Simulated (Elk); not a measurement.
Bands of RbAu

```
CELL_PARAMETERS angstrom
4.10459 0.00000 0.00000
0.00000 4.10459 0.00000
0.00000 0.00000 4.10459
ATOMIC_POSITIONS crystal
Rb 0.50000 0.50000 0.50000
Au 0.00000 0.00000 0.00000
```

Atom numbers follow the list: Rb1, Au2.

Structure from Materials Project entry mp-30373 (possibly hypothetical), not relaxed further.

No spin–orbit coupling, which matters for the heavy atoms here.

Theory: DFT, PBE, all-electron APW+lo, Dirac cores, scalar-relativistic bands (Elk 11.2.3 with local patches).

Numerical set-up: a Γ-centred 7×7×7 k mesh, Fermi–Dirac smearing of 0.0136 eV, R·Kmax = 8 on the mean sphere radius, lmax = 10, no spin polarisation; local orbitals for empty d or f shells were added to the species files; no run of a second program bears this one out, and levels, gaps and moments can depend on Elk's basis and start.

Points in fractions of the reciprocal vectors of this cell: Γ (0, 0, 0), X (0, 0.5, 0), M (0.5, 0.5, 0), R (0.5, 0.5, 0.5). The path runs Γ–X–M–Γ–R–X–R–M. Energies are in eV from the top of the valence band; (×n) counts levels within 4 meV of each other, which need not be degenerate by symmetry.

(1) Metal or insulator at this level of theory?

(2) Tabulate bands 18 to 23, counted from the lowest band of the run, along the path.

(3) What is the character of the state at the top of the valence band on the path?

(4) What is the character of the state at the bottom of the conduction band on the path?

## Answers

(1) An insulator or semiconductor: gap 0.27 eV, indirect from R (0.5, 0.5, 0.5) to X (0, 0.5, 0) (so small a gap may close at points that the mesh and path miss).

(2) 
| k (1/Å) | point | band 18 | band 19 | band 20 | band 21 | band 22 | band 23 |
| --- | --- | --- | --- | --- | --- | --- | --- |
| 0.00 | Γ | -2.52 | -2.52 | -2.52 | 4.72 | 4.72 | 6.33 |
| 0.13 |  | -2.52 | -2.52 | -2.52 | 4.49 | 4.72 | 6.18 |
| 0.26 |  | -2.54 | -2.54 | -2.51 | 3.70 | 4.71 | 5.86 |
| 0.38 |  | -2.56 | -2.56 | -2.50 | 2.65 | 4.71 | 5.49 |
| 0.51 |  | -2.57 | -2.49 | -2.39 | 1.60 | 4.70 | 5.18 |
| 0.64 |  | -2.58 | -2.49 | -1.87 | 0.70 | 4.69 | 4.98 |
| 0.77 | X | -2.59 | -2.49 | -1.57 | 0.27 | 4.69 | 4.91 |
| 0.89 |  | -2.59 | -2.50 | -1.57 | 0.39 | 4.74 | 4.76 |
| 1.02 |  | -2.61 | -2.54 | -1.56 | 0.73 | 4.31 | 4.96 |
| 1.15 |  | -2.60 | -2.54 | -1.54 | 1.23 | 3.75 | 5.16 |
| 1.28 |  | -2.65 | -2.40 | -1.46 | 1.81 | 3.19 | 5.14 |
| 1.40 |  | -2.69 | -2.30 | -1.36 | 2.35 | 2.77 | 4.86 |
| 1.53 | M | -2.70 | -2.27 | -1.31 | 2.61 | 2.61 | 4.67 |
| 1.66 |  | -2.69 | -2.30 | -1.36 | 2.46 | 2.67 | 4.87 |
| 1.79 |  | -2.65 | -2.38 | -1.55 | 2.25 | 2.83 | 5.21 |
| 1.91 |  | -2.59 | -2.50 | -1.88 | 2.25 | 3.08 | 5.40 |
| 2.04 |  | -2.62 | -2.55 | -2.28 | 2.56 | 3.38 | 5.40 |
| 2.17 |  | -2.59 | -2.52 | -2.52 | 3.14 | 3.73 | 5.32 |
| 2.29 |  | -2.56 | -2.54 | -2.51 | 3.89 | 4.09 | 5.29 |
| 2.42 |  | -2.53 | -2.53 | -2.51 | 4.44 | 4.52 | 5.56 |
| 2.55 |  | -2.52 | -2.52 | -2.52 | 4.69 | 4.71 | 6.19 |
| 2.61 | Γ | -2.52 | -2.52 | -2.52 | 4.72 | 4.72 | 6.33 |
| 2.68 |  | -2.52 | -2.52 | -2.52 | 4.70 | 4.70 | 6.17 |
| 2.80 |  | -2.53 | -2.53 | -2.51 | 4.53 | 4.53 | 5.34 |
| 2.93 |  | -2.55 | -2.55 | -2.51 | 4.28 | 4.28 | 4.52 |
| 3.06 |  | -2.58 | -2.58 | -2.51 | 3.95 | 3.98 | 3.98 |
| 3.18 |  | -2.61 | -2.61 | -2.43 | 3.63 | 3.63 | 3.69 |
| 3.31 |  | -2.62 | -2.62 | -2.09 | 3.20 | 3.20 | 3.70 |
| 3.43 |  | -2.53 | -2.53 | -1.68 | 2.75 | 2.75 | 3.79 |
| 3.56 |  | -2.43 | -2.43 | -1.24 | 2.33 | 2.33 | 3.56 |
| 3.69 |  | -2.34 | -2.34 | -0.77 | 1.98 | 1.98 | 2.87 |
| 3.81 |  | -2.28 | -2.28 | -0.28 | 1.75 | 1.75 | 2.08 |
| 3.94 | R | -2.26 | -2.26 | 0.00 | 1.67 | 1.67 | 1.67 |
| 4.07 |  | -2.30 | -2.27 | -0.28 | 1.72 | 1.76 | 2.10 |
| 4.19 |  | -2.38 | -2.31 | -0.75 | 1.84 | 2.03 | 2.98 |
| 4.32 |  | -2.50 | -2.38 | -1.13 | 1.89 | 2.45 | 3.98 |
| 4.45 |  | -2.62 | -2.48 | -1.37 | 1.73 | 2.96 | 4.87 |
| 4.58 |  | -2.64 | -2.56 | -1.50 | 1.37 | 3.53 | 5.31 |
| 4.70 |  | -2.62 | -2.56 | -1.55 | 0.92 | 4.09 | 5.17 |
| 4.83 |  | -2.60 | -2.52 | -1.57 | 0.53 | 4.58 | 4.86 |
| 4.96 |  | -2.59 | -2.49 | -1.57 | 0.30 | 4.71 | 4.87 |
| 5.02 | X | -2.59 | -2.49 | -1.57 | 0.27 | 4.69 | 4.91 |
| 6.10 | R | -2.26 | -2.26 | 0.00 | 1.67 | 1.67 | 1.67 |
| 6.22 |  | -2.30 | -2.26 | -0.24 | 1.72 | 1.72 | 2.07 |
| 6.34 |  | -2.41 | -2.26 | -0.64 | 1.85 | 1.85 | 2.94 |
| 6.46 |  | -2.60 | -2.27 | -0.95 | 2.05 | 2.05 | 4.00 |
| 6.57 |  | -2.70 | -2.27 | -1.15 | 2.28 | 2.28 | 5.20 |
| 6.69 |  | -2.70 | -2.27 | -1.25 | 2.48 | 2.48 | 4.92 |
| 6.81 |  | -2.70 | -2.27 | -1.30 | 2.60 | 2.60 | 4.70 |
| 6.87 | M | -2.70 | -2.27 | -1.31 | 2.61 | 2.61 | 4.67 |

(3) Au s 70 % inside the spheres, with 29 % between them (or in higher l).

(4) Au p 17 %, Rb s 7 %, Rb d 2 % inside the spheres, with 74 % between them (or in higher l).

Time and hardware: the Elk run behind this (2 atoms in its input) took 1.7 min of wall time on one thread of Arm Neoverse N1. Command: `OMP_NUM_THREADS=1 elk`. The host was shared with other jobs, which can slow a run.
